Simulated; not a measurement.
TiClO: the effect of strain

The system is TiClO.

```
Ti Cl O
1.0
     3.34620    0.00000    0.00000
     0.00000    3.75210    0.00000
     0.00000    0.00000    8.03000
Ti Cl O
2 2 2
Direct
  0.50000 0.00000 0.87800
  0.00000 0.50000 0.12200
  0.00000 0.00000 0.68000
  0.50000 0.50000 0.32000
  0.00000 0.00000 0.06500
  0.50000 0.50000 0.93500
```

The cell isn't the ideal one: strained by -1 %.

Alike in all runs:

```yaml
Program: an electronic-structure code
Task: relaxation of the atoms
Functional: PBE
Potentials_or_basis: built-in PAW
Cutoff: "420 eV (not typed: the program's choice for these potentials)"
k_mesh: 6 × 5 × 3
Occupations: fermi-dirac, width 0.05 eV
Spin: no spin polarisation
```

Each run relaxes the cell or the atoms first.

| strain | pressure (GPa) |
| --- | --- |
| -0.01 | ? |
| 0.01 | 3.3 |
| 0.02 | 2.2 |

Task: What does the run with strain -0.01 give?

Result: Pressure 1.6 GPa.

Caveats: the pressure doesn't fall as the volume grows, so the stress is unreliable here; this functional lacks dispersion, which binds the layers, so the pressure and a relaxed spacing across them are unreliable; the thresholds are loose for stress.

Time and hardware: 3 timed runs behind this (PBE relaxation; inputs of 6 atoms) took 9.8 to 20 s of wall time each, on 2 threads of Arm Neoverse V2. Launch command: `dft run input.yaml --threads 2 --pin off --max-ram 5632MiB --backend cpu --events-out ev --progress --plain --runs-dir out`. The hosts were shared, and the program was a development build.
